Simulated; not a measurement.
**La₂S₃ — ¹³⁹La nuclear quadrupole resonance**

Cell: a computed structure from the Materials Project (it need not be an observed phase).

Space group Pnma (No. 62); a = 7.6278, b = 4.1583, c = 15.8954 Å.

```csv
site,Wyckoff,site symmetry,x,y,z
La1,4c,.m.,0.1462,0.2500,0.7952
La5,4c,.m.,0.7642,0.2500,0.4558
S9,4c,.m.,0.3712,0.2500,0.4330
S13,4c,.m.,0.1457,0.2500,0.2196
S17,4c,.m.,0.4882,0.7500,0.1095
```

One atom of each set is listed.

The numbers come from a DFT calculation (r2SCAN, plane waves and PAW, scalar-relativistic, 500 eV cutoff, Γ-centred 4×7×2 k-points, Fermi–Dirac smearing 0.02 eV).

¹³⁹La: I = 7/2, Q = 206.0 mb (year-2017 value). Static lattice, zero field.

Sites with a gradient: La1 (4 atoms; 8 S at 2.88–3.17 Å); La5 (4 atoms; 7 S at 2.88–3.09 Å).

Question: The simulated spectrum has lines at 2.76, 3.82, 4.03, 5.01, 5.95, 6.57, 7.88, 9.05 MHz. Sort them into the sets that belong together, and say which site each set most likely comes from.

Answer: For I = 7/2 and η = 0 the lines are |C_Q|/14 times 1, 2 and 3; η shifts the lowest up most. At large η the states mix, and weaker lines appear at sums of the main ones; lines under 5 % of the strongest are left out. La1: 4.03, 5.01, 7.88, 9.05 MHz (|C_Q| = 37.5 MHz, η = 0.43). La5: 2.76, 3.82, 5.95, 6.57 MHz (|C_Q| = 28.1 MHz, η = 0.35).

The sites follow from the calculation. Like point charges on the first shell alone (each adding as 1/d³) would give the same order.

Without spin–orbit coupling (the program notes it for La) the gradients can shift by some per cent, and by up to a factor of two, as the program warns.

The run behind this (20 atoms in its input) took 5 min of wall time on one thread of Arm Neoverse V1. Launch command: `dft run input.yaml --threads 1 --pin off --max-ram 2560MiB --backend cpu --events-out ev --progress --plain --runs-dir out`. The host was shared, so the time is rough. The program was a development build.
